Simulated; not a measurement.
Input of a run:

The input input.yaml:

```yaml
crystal:
  lattice:
    - [1.61742925, -2.2736268592, 0.0]
    - [1.61742925, 2.2736268592, 0.0]
    - [0.0, 0.0, 4.5984946638]
  atoms:
    - { symbol: W, position: [0.5, 0.5, 0.5] }
    - { symbol: Nb, position: [0.0, 0.0, 0.0] }
kpoints:
  mp_grid: { grid: [8, 8, 4] }
  band_path:
    path:
      - [0.0, 0.0, 0.0]
      - [0.3765179691, 0.3765179691, 0.0]
      - [0.0, 0.5, 0.0]
      - [0.0, 0.5, 0.5]
      - [0.3765179691, 0.3765179691, 0.5]
      - [0.0, 0.0, 0.5]
      - [0.0, 0.0, 0.0]
      - [-0.5, 0.5, 0.0]
    npoints: 12
scf:
  occupations: { method: fermi_dirac, width: 0.05 }
hamiltonian:
  xc: pbesol
  pseudopotentials: { kind: all_electron, lapw: { basis_error: 0.001 } }
output:
  forces: true
  stress: true
  eigenvalues: true
```

Potentials or basis: all-electron LAPW, scalar-relativistic.

Command:

```sh
$ dft run input.yaml --threads 1 --pin off --max-ram 3072MiB --backend cpu --events-out ev --progress --plain --runs-dir out
```

(1) Predict the band gap along the path.

(2) Estimate the pressure.

## Answers

(1) none (metal or under the smearing width).

(2) -6.6 GPa.

Caveat: spin-orbit coupling is left out, which moves the levels of the heavy elements.

Time and hardware: the PBEsol band structure behind this (2 atoms in its input) took 74 s of wall time on one thread of Intel Xeon at 2.5 GHz (Skylake/Cascade Lake), with a peak memory of 0.45 GiB. The host was shared, so the time is rough. The program was a development build.
